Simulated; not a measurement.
## Ni$_{3}$Sn at several levels of theory

Method: DFT PBE, scalar-relativistic, plane waves. The atoms stay where they are, in a cell that isn't relaxed at these levels; pressure is positive in compression.

```yaml
crystal:
  lattice:
    - [4.22470, 0.00000, 0.00000]
    - [0.00000, 5.27822, 0.00000]
    - [0.00000, 0.00000, 4.49737]
  atoms:
    - { symbol: Ni, position: [0.50000, 0.74815, 0.83105] }
    - { symbol: Ni, position: [0.50000, 0.25185, 0.83105] }
    - { symbol: Ni, position: [0.00000, 0.75185, 0.16895] }
    - { symbol: Ni, position: [0.00000, 0.24815, 0.16895] }
    - { symbol: Ni, position: [0.00000, 0.50000, 0.69570] }
    - { symbol: Ni, position: [0.50000, 0.00000, 0.30430] }
    - { symbol: Sn, position: [0.50000, 0.50000, 0.32969] }
    - { symbol: Sn, position: [0.00000, 0.00000, 0.67031] }
```

| Property | Result |
| --- | --- |
| Γ-centred k-mesh | 8×8×8 |
| occupation rule | Gaussian smearing, 0.1 eV |
| spin treatment | unpolarised |

```json
{"set of potentials": "PAW (default set)", "cutoff (eV)": "420", "gap on mesh (eV)": "metal", "P (GPa)": "6.7", "largest force (eV/Å)": "0.035"}
{"set of potentials": "PAW (harder set)", "cutoff (eV)": "920", "gap on mesh (eV)": "metal", "P (GPa)": "6.7", "largest force (eV/Å)": "0.035"}
```

Question: What do the runs give for norm-conserving potentials?

Answer: They give:

```
         set of potentials cutoff (eV) gap on mesh (eV) P (GPa) largest force (eV/Å)
norm-conserving potentials         1400             metal      6.7                 0.037
```

1 further run of this set didn't finish or converge.

Cost: 3 timed runs behind this (PBE single point; inputs of 8 atoms) took 43 s to 10 min of wall time each, on 2 threads of Intel Xeon at 2.5 GHz (Skylake/Cascade Lake) or Intel Xeon at 2.7 GHz. Launch command: `dft run input.yaml --threads 2 --pin off --max-ram 5120MiB --backend cpu --events-out ev --progress --plain --runs-dir out`. The hosts were shared with other jobs. The program was a development build.
